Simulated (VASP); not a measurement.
# Relaxed cell and band gap: compounds in the zincblende structure

PBE, VASP 6.6.1. ENCUT (eV): 600. Cutoff, mesh and other numerical settings are chosen for each system.

| System | k mesh | Volume (Å³/atom) | Gap, path and mesh (eV) |
|---|---|---|---|
| BN | 10 × 10 × 10 | 5.95 | 4.45 |
| AlN | 8 × 8 × 8 | 10.65 | 3.31 |
| GaN | 8 × 8 × 8 | 11.76 | 1.55 |
| SiC | 8 × 8 × 8 | 10.49 | 1.37 |
| GaP | 7 × 7 × 7 | 20.86 | 1.58 |
| InP | 6 × 6 × 6 | 26.44 | 0.44 |
| ZnS | 7 × 7 × 7 | 20.21 | 2.01 |

Limits: Spin-orbit coupling is left out, which matters most with heavy elements.

## Input for BN

INCAR.step1:
```
ALGO = Normal ; EDIFF = 1E-7
EDIFFG = -0.005 ; ENCUT = 600
GGA = PE ; GGA_COMPAT = F
IBRION = 2 ; ISIF = 3
ISMEAR = 0 ; LASPH = T
LCHARG = F ; LREAL = F
LWAVE = F ; NELM = 150
NSW = 60 ; PREC = Accurate
SIGMA = 0.02
```

INCAR.step2, as INCAR.step1 but for:
```
- NSW = 60
+ NSW = 40
```

INCAR.step3, as INCAR.step2 but for:
```
- EDIFFG = -0.005
- IBRION = 2
- ISIF = 3
- NSW = 40
+ ISIF = 2
+ NBANDS = 11
```

KPOINTS:
```
k-points
0
Gamma
  10 10 10
```

KPOINTS_OPT:
```
path GXWKGLUWLK,UX
8
line-mode
reciprocal
 0.0000000000  0.0000000000  0.0000000000  G
 0.5000000000  0.0000000000  0.5000000000  X

 0.5000000000  0.0000000000  0.5000000000  X
 0.5000000000  0.2500000000  0.7500000000  W

 0.5000000000  0.2500000000  0.7500000000  W
 0.3750000000  0.3750000000  0.7500000000  K

 0.3750000000  0.3750000000  0.7500000000  K
[... 10 lines left out ...]

 0.5000000000  0.2500000000  0.7500000000  W
 0.5000000000  0.5000000000  0.5000000000  L

 0.5000000000  0.5000000000  0.5000000000  L
 0.3750000000  0.3750000000  0.7500000000  K

 0.6250000000  0.2500000000  0.6250000000  U
 0.5000000000  0.0000000000  0.5000000000  X
```

POSCAR.step1:
```
BN
1.0
    0.0000000000      1.8130010000      1.8130010000
    1.8130010000      0.0000000000      1.8130010000
    1.8130010000      1.8130010000      0.0000000000
N B
1 1
Direct
    0.2500000000      0.2500000000      0.2500000000
    0.0000000000      0.0000000000      0.0000000000
```

Commands (each step's output is kept before the next begins):
```
cat potpaw_PBE.64/N/POTCAR potpaw_PBE.64/B/POTCAR > POTCAR
cp INCAR.step1 INCAR
cp POSCAR.step1 POSCAR
mpirun -np 1 vasp_std > vasp.out
cp CONTCAR POSCAR
rm WAVECAR CHG
cp INCAR.step2 INCAR
mpirun -np 1 vasp_std > vasp.out
cp CONTCAR POSCAR
rm WAVECAR CHG
cp INCAR.step3 INCAR
mpirun -np 1 vasp_std > vasp.out
```

Run times: 7 timed runs behind this (inputs of 2 atoms) needed 16 s to 1.8 min of wall time each (median 41 s), on one MPI rank of various AMD EPYC and Intel Xeon processors. The hosts were shared with other jobs, which can slow a run.
